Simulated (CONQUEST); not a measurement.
**InP under changes of volume**

One of the cells (25.167 Å³/atom); the others are scaled copies at fixed shape and fractional positions:

```xyz
4
Lattice="4.1444 0.0000 0.0000 0.0000 4.1444 0.0000 0.0000 0.0000 5.8610" Properties=species:S:1:pos:R:3 pbc="T T T"
In    0.0000    0.0000    0.0000
In    2.0722    2.0722    2.9305
P     0.0000    2.0722    1.4652
P     2.0722    0.0000    4.3957
```

| Property | Result |
| --- | --- |
| Program | CONQUEST 1.3 |
| Functional | PBEsol |
| Potentials or basis | PseudoDojo NC PBEsol, DZP, grid of 40 × 40 × 60 points |
| k mesh | 7 × 7 × 5 |
| Occupations | fermi-dirac, width 0.05 eV |
| Spin | no spin polarisation |

```csv
volume (Å³/atom),energy over the lowest point (meV/atom),pressure (GPa),gap on the mesh (eV)
23.657,36.25,6.4,1.04
24.160,19.23,4.5,0.91
24.663,7.90,2.8,0.78
25.167,?,?,?
25.670,0.00,-0.2,0.55
26.173,2.56,-1.5,0.43
26.677,8.89,-2.5,0.32
```

Problem. What does the run at 25.167 Å³/atom give?

Solution. Energy over the lowest point 1.63 meV/atom; pressure 1.2 GPa; gap on the mesh 0.66 eV.

Worked out: A Birch-Murnaghan fit of order 3 (a polynomial in V^(-2/3)) to the other rows has its minimum at 25.61 Å³/atom with B0 = V·E''(V) = 68 GPa and B' = 4.1. It gives 1.63 meV/atom at 25.167 Å³/atom, against the run's 1.63, and -dE/dV = 1.2 GPa, against 1.2. A straight line through the other rows of the gap, of slope -5.98 eV per unit of ln V, gives 0.67 eV, against the run's 0.66.

Energies are extrapolated to zero smearing.

Caveats: spin-orbit coupling is left out, which moves the levels of the heavy elements; an odd mesh through Γ misses points on the zone boundary, where band edges often lie; the basis of atomic orbitals isn't converged, which shifts pressures, moduli and gaps; the run breaks the cell's symmetry a little (some runs).

Cost: 7 timed runs behind this (PBEsol equation of state) took 42 to 50 s of wall time each (median 46 s), on one thread of AMD EPYC 9R45 (Zen 5). Launch command: `OMP_NUM_THREADS=1 Conquest`. The hosts were shared with other jobs.
